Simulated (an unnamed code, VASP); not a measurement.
# CsCaF3 in two plane-wave programs, part 2 of 2

Wanted: the spread between two codes on one cell, functional and k mesh. The cell is taken from a series of runs on this material, whose earlier steps may have relaxed, scaled, displaced or heated it; both programs get it as it stands.

VASP 6.6.1 and the unnamed code.

So far: Starting point; VASP: relaxation of cell and atoms, r2SCAN with rVV10.

## (3) the unnamed code: relaxation of cell and atoms, r2SCAN with rVV10

Level of this step: the unnamed code beside VASP: Kohn-Sham DFT, plane waves, r2SCAN with rVV10 (unnamed code).

The unnamed code runs on its default PAW (the set named soft_2) files.

The same cell, functional, mesh and smearing now go to the unnamed code, which takes its cutoff from its data sets.

Contents of input.yaml:

```yaml
crystal:
  lattice:
    - [4.52053103, 0.0, 0.0]
    - [0.0, 4.52053103, 0.0]
    - [0.0, 0.0, 4.52053103]
  atoms:
    - { symbol: Cs, position: [0.0, 0.0, 0.0] }
    - { symbol: Ca, position: [0.5, 0.5, 0.5] }
    - { symbol: F, position: [0.0, 0.5, 0.5] }
    - { symbol: F, position: [0.5, 0.0, 0.5] }
    - { symbol: F, position: [0.5, 0.5, 0.0] }
kpoints:
  mp_grid: { grid: [4, 4, 4] }
hamiltonian:
  xc: r2scan
  dispersion: rvv10
scf:
  occupations: { method: gaussian, width: 0.02 }
output:
  forces: true
  stress: true
  eigenvalues: true
relax:
  adjacent_minimum: "off"
  f_tol: 0.005
  max_steps: 60
  cell: { stress_tol: 0.03 }
```

Run with:

```bash
> dft run input.yaml --threads 4 --pin off --max-ram 16384MiB --backend cpu --events-out ev --progress --plain --runs-dir out
```

Numbers of over 12 decimals in the logs are rounded to 6 here.

What it wrote:

```text
Engine: dft, aarch64-unknown-linux-gnu
Pseudopotentials: kind: paw
Pseudopotential: Cs, paw, valence charge 9, recommended cutoff 500 eV (meta_gga), Cs.paw
Pseudopotential: Ca, paw, valence charge 10, recommended cutoff 500 eV (meta_gga), Ca.paw
Pseudopotential: F, paw, valence charge 7, recommended cutoff 500 eV (meta_gga), F.paw
Functional definition: r2SCAN+rVV10
  parameter k0 = 0.174
  parameter k1 = 0.065
  parameter a1 = 4.9479
  exchange = r2scan_x(k0 = k0, k1 = k1, a1 = a1)
  correlation = r2scan_c + rvv10(11.95, 0.0093)
Crystal: 5 atoms, lattice volume = 92.378 Å³
Basis set: ecut = 500 eV, 2325 PW (Γ), exchange–correlation on 160×160×160 points (64 copies of the dense FFT grid, shifted against one another)
Bands: 25, of which v1, the nominal top of the filled ones, is band 20 counted from 1 (19 counted from 0)
Symmetry: 48 space group operations
Space group: Pm-3m (ITA 221), of the structure as read, at distance tolerance 4.5e-5 Å
k-points: 10 of 64
Non-local potential: Cs, projectors of the file, l = 0: 3, l = 1: 2, l = 2: 2, l = 3: 2
Non-local potential: Ca, projectors of the file, l = 0: 3, l = 1: 2, l = 2: 2
Non-local potential: F, projectors of the file, l = 0: 2, l = 1: 2, l = 2: 1
PAW form: soft (Blöchl's): semilocal exchange-correlation on the pseudo side does not see the compensation charge
rVV10 density: all electrons in the spheres
PAW frozen core: Cs, regenerated for the run's functional (the file was generated under x = pbe(κ = 0.804, μ = 0.219515), c = pbe(β = 0.066725))
PAW frozen core: Ca, regenerated for the run's functional (the file was generated under x = pbe(κ = 0.804, μ = 0.219515), c = pbe(β = 0.066725))
PAW frozen core: F, regenerated for the run's functional (the file was generated under x = pbe(κ = 0.804, μ = 0.219515), c = pbe(β = 0.066725))
PAW one-centre angular grid: Cs, 302 points (default); XC on 160 Gauss nodes
PAW one-centre angular grid: Ca, 302 points (default); XC on 160 Gauss nodes
PAW one-centre angular grid: F, 302 points (default); XC on 160 Gauss nodes
Initial density: superposition of atomic densities (neutral atoms: chi_scale 0, normalization atom), corrected by the library's trained network
Initial wavefunctions: pseudopotential atomic-orbital guess
Functional: x = r2scan, c = r2scan + rvv10(b = 11.95, C = 0.0093); τ floored in thin density (d = 2e-4 eV/Å³)
SCF iter   1: F=—  HF=-9942.827398 eV  |F-HF|=—  |Δ(HF+E_count)|=         —  Δρ=6.73e-3  dr2=4.62e-2  dr2_τ=8.58e-2  ethr=1.77e-3  ⟨swp⟩=10.0  Hψ=1461  notcnv=0
preconditioner: auto → Resta (q_TF=auto, 2.373 Å⁻¹)  ε∞=2.8  [insulator: Δε(μ)=8.196 eV  Ē_g=17.932 eV  σ=0.020 eV  W_gap=1.00  n_scr=18 (ndim 8)  ℏωp=23.8 eV  f_vac=0.027  D(μ)=0.00/eV (n_scr^D=0)  ε∞_Penn≈2.8]
SCF iter   2: F=—  HF=-9942.944344 eV  |F-HF|=—  |Δ(HF+E_count)|=   1.17e-1  Δρ=3.25e-3  dr2=6.86e-3  dr2_τ=8.27e-4  ethr=1.16e-4  ⟨swp⟩=2.8  Hψ=579  notcnv=0  defer=10
SCF iter   3: F=—  HF=-9942.941814 eV  |F-HF|=—  |Δ(HF+E_count)|=   2.53e-3  Δρ=8.72e-4  dr2=7.37e-4  dr2_τ=9.88e-5  ethr=1.72e-5  ⟨swp⟩=2.3  Hψ=443  notcnv=0  defer=10
SCF iter   4: F=—  HF=-9942.941582 eV  |F-HF|=—  |Δ(HF+E_count)|=   2.31e-4  Δρ=3.13e-4  dr2=4.13e-5  dr2_τ=9.00e-6  ethr=1.84e-6  ⟨swp⟩=2.0  Hψ=431  notcnv=0  defer=10
SCF iter   5: F=—  HF=-9942.941594 eV  |F-HF|=—  |Δ(HF+E_count)|=   1.11e-5  Δρ=5.57e-5  dr2=2.95e-6  dr2_τ=1.87e-7  ethr=1.03e-7  ⟨swp⟩=2.0  Hψ=414  notcnv=0  defer=10
SCF iter   6: F=—  HF=-9942.941594 eV  |F-HF|=—  |Δ(HF+E_count)|=   2.15e-7  Δρ=1.45e-5  dr2=1.92e-7  dr2_τ=1.31e-8  ethr=7.38e-9  ⟨swp⟩=2.1  Hψ=396  notcnv=0  defer=10
SCF iter   7: F=-9942.941594 eV  HF=-9942.941594 eV  |F-HF|=9.52e-9  |Δ(HF+E_count)|=   1.88e-8  Δρ=3.98e-6  dr2=1.51e-8  dr2_τ=5.11e-10  ethr=2.50e-10  ⟨swp⟩=9.3  Hψ=1170  notcnv=0
SCF 1 converged in 7 iterations: F = -9942.941594 eV  dr2 = 1.51e-8
  greatest PAW one-centre occupation: 0.995 electrons in one spin orbital (limit 2), on the Ca atom at site 1 (counted from 0), in its partial waves of l = 0
relax step   1: F+E_penalty+E_count = -9942.94159374 eV  Δ(F+E_penalty+E_count) = +0.000e0 eV  max|allowed force component| = 3.021e-29 eV/Å  Δτ_max = 0.0000 Å  P = -1.118 GPa  Ω = 92.378 Å³  (7 SCF iters, dr2 threshold 1.00e-7 eV, accepted)
[...]
relax step   2: F+E_penalty+E_count = -9942.94901611 eV  Δ(F+E_penalty+E_count) = -7.422e-3 eV  max|allowed force component| = 1.131e-29 eV/Å  Δτ_max = 0.0000 Å  P = -0.073 GPa  Ω = 90.630 Å³  energy of the carried Pulay correction = +8.132e-4 eV  (5 SCF iters, dr2 threshold 5.00e-7 eV, accepted)
[...]
relax step   3: F+E_penalty+E_count = -9942.94909949 eV  Δ(F+E_penalty+E_count) = -8.338e-5 eV  max|allowed force component| = 1.571e-29 eV/Å  Δτ_max = 0.0000 Å  P = +0.002 GPa  Ω = 90.510 Å³  energy of the carried Pulay correction = +8.698e-4 eV  (5 SCF iters, dr2 threshold 1.33e-8 eV, accepted)
[...]
relax step   4: F+E_penalty+E_count = -9942.94812819 eV  Δ(F+E_penalty+E_count) = +9.713e-4 eV  max|allowed force component| = 7.915e-30 eV/Å  Δτ_max = 0.0000 Å  P = +0.013 GPa  Ω = 90.510 Å³  stress off target by 1.33e-2 GPa  SCF on the basis re-selected at this cell (its energy is not comparable with the rows above)  (5 SCF iters)
basis re-selected at this cell: Δ(F+E_penalty+E_count) = +9.713e-4 eV, ΔP = +0.011 GPa vs the last step (what re-selecting the basis moved, of the pressure what is left beyond the Pulay correction that the steps carried, after the strain that the cell walked since its last selection, with what the two solves' SCF thresholds leave and, on support functions, any second-order correction that the steps lacked; it is no m [...]
SCF converged after 5 iterations
Free energy (F): -9942.948128 eV
Harris-Foulkes:  -9942.948128 eV  (|F-HF|=0.00e0)
Internal energy: -9942.948128 eV  (E = F + TS)
E sigma→0 (E₀):  -9942.948128 eV
Fermi energy:    6.317199 eV
--- Per-component energies (eV) ---
  E_band       = -276.648278
  E_kinetic    = 1048.918967
  E_local      = -2859.351083  (includes V_loc(G=0)·N_el)
  E_nonlocal   = 310.402869
  E_hartree    = 1076.399922
  E_xc         = -537.080681
  E_vxc        = -685.132958  (∫ρ·V_xc dr)
  E_paw        = -6565.822330  (= ΣΔE_a)
  E_vpaw       = -288.728997  (= ΣTr[D̂ρ^β])
  E_aug_tail   = 0.001967  (compensation charges beyond the density's cutoff)
  E_vtau       = 44.440930  (kinetic-family band-sum trace: ∫τ·v_τ [+ j·A + Jᵃ·Aᵃ] dr)
  E_ewald      = -2416.152800
  E_core_change = -0.264961  (= ΣΔE_core)
  E_smearing   = -0.000000  (= −TS)
  E_closure    = -0.000000  (closes the sum)
  Σ components = -9942.948128   (vs F -9942.948128, Δ=0.00e0)
--- Forces (eV/Å), atoms counted from 1 ---
  atom   1  Cs     0.00000000     0.00000000    -0.00000000
  atom   2  Ca    -0.00000000    -0.00000000     0.00000000
  atom   3  F     -0.00000000    -0.00000000    -0.00000000
  atom   4  F     -0.00000000    -0.00000000    -0.00000000
  atom   5  F     -0.00000000     0.00000000    -0.00000000
  max |Σ_I F_I| component: 1.30e-29 eV/Å
--- Stress (GPa, compression-positive) ---
        0.013328      -0.000000      -0.000000
       -0.000000       0.013328       0.000000
       -0.000000       0.000000       0.013328
  P = ⅓ Tr σ = 0.0133 GPa (0.133 kbar)
--- Band table (eV; the first three rows and the last of 10) ---
  k-point 0: bands = [... 16 lower, 1.8791, 2.2721, 2.2721, 2.2721, 10.3574, 11.0861, 11.0861, 11.6493, ... 1 higher]
  k-point 1: bands = [... 16 lower, 1.8472, 1.8942, 2.1759, 2.1759, 11.1298, 11.5268, 11.8573, 12.0508, ... 1 higher]
  k-point 2: bands = [... 16 lower, 1.8991, 1.8991, 2.0470, 2.0470, 11.8738, 12.0692, 12.1294, 12.7961, ... 1 higher]
  k-point 9: bands = [... 16 lower, 1.8432, 2.2769, 2.2769, 2.2769, 12.0407, 12.0407, 12.0407, 13.3624, ... 1 higher]
--- Relaxed structure (3 steps of the walk, 3 accepted, 1 SCFs on fresh bases) ---
  F+E_penalty+E_count = -9942.94812819 eV   max|allowed force component| = 7.915e-30 eV/Å   (the final SCF, on the basis selected at the relaxed cell)
  cell:  # Å, volume = 90.5101 Å³
    - [4.489855, 0, 0]
    - [0, 4.489855, 0.0]
    - [0, 0.0, 4.489855]
  atoms:
    - { symbol: Cs, position: [0, 0, 0] }
    - { symbol: Ca, position: [0.5, 0.5, 0.5] }
    - { symbol: F, position: [0, 0.5, 0.5] }
    - { symbol: F, position: [0.5, 0, 0.5] }
    - { symbol: F, position: [0.5, 0.5, 0] }
```

It took 9.9 s on 4 threads of Arm Neoverse V1, shared host; peak memory 0.68 GiB.

## (4) Side by side

Known differences besides the potentials themselves: VASP keeps PBE cores, the unnamed code makes them for the functional; the cutoff is 500 eV in the unnamed code and 600 eV in VASP; the unnamed code adds a Pulay correction to the stress that steers its cell, VASP none; in our runs with r2SCAN, forces from VASP's data set Ca_sv part from the unnamed code's all-electron ones, so neither program is the reference here. Total energies have different zeros and are not compared.

Compared:

```csv
quantity,unnamed code,VASP,difference
volume (Å³),90.51,91.02,-0.56 %
"edge a after relaxation, in the typed setting (Å)",4.490,4.498,-0.18 %
```

## (5) What came out

```json
{
  "difference in volume (relaxation of cell and atoms, r2SCAN with rVV10)": "-0.56 %"
}
```

What this shows: The difference in volume is -0.56 % (relaxation of cell and atoms, r2SCAN with rVV10), within the 1.2 % picked in this series as the mark of a large difference, as far as the stopping tolerances let one tell. How closely two codes agree says nothing of how well the functional describes the real material.

[Lines on the potential files, build, host, timing and source positions are cut from VASP's logs without a mark.]

[Logs are printed without paths, hosts, clocks, repeated set-up lines and the standing remarks that a program may print on its own settings, such as how far it seeks lower states.]

[Hosts, paths, dates, database ids (printed as entryN), source tags and the programs' standing remarks are cut or masked in the printed files.]

[VASP runs that did not converge can be left out without a line of their own.]
